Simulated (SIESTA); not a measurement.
Slab: Ag3Au2, a slab with vacuum.

```xyz
5
Lattice="2.9152 0.0000 0.0000 -1.4576 2.5246 0.0000 0.0000 0.0000 24.4613" Properties=species:S:1:pos:R:3 pbc="T T T"
Ag    1.4576    0.8415    7.5000
Au    0.0000    0.0000    9.8653
Ag    0.0000    1.6831   12.2306
Au    1.4576    0.8415   14.5960
Ag    0.0000    0.0000   16.9613
```

Program: SIESTA 5.4.2. Alike in all runs: task band structure; level PBE; no spin polarisation; cell as given; k mesh 10 × 10 × 1; smearing fermi-dirac 0.05 eV; grid cutoff 800 Ry; energy shift 0.003 Ry. Hardware: 1 thread of Arm Neoverse V1 (shared host).

**Question.** Order these runs on this cell by their wall time, lowest first.
A. potentials or basis PseudoDojo 0.4 standard (PBE files), SZ (energy shift 0.003 Ry)
B. potentials or basis PseudoDojo 0.4 standard (PBE files), TZDP (energy shift 0.003 Ry; two zetas on semicore shells)
C. potentials or basis PseudoDojo 0.4 standard (PBE files), SZP (energy shift 0.003 Ry)

**Answer.** A (34 s), C (79 s), B (200 s).

Caveats: the basis has no polarisation orbitals (some runs).
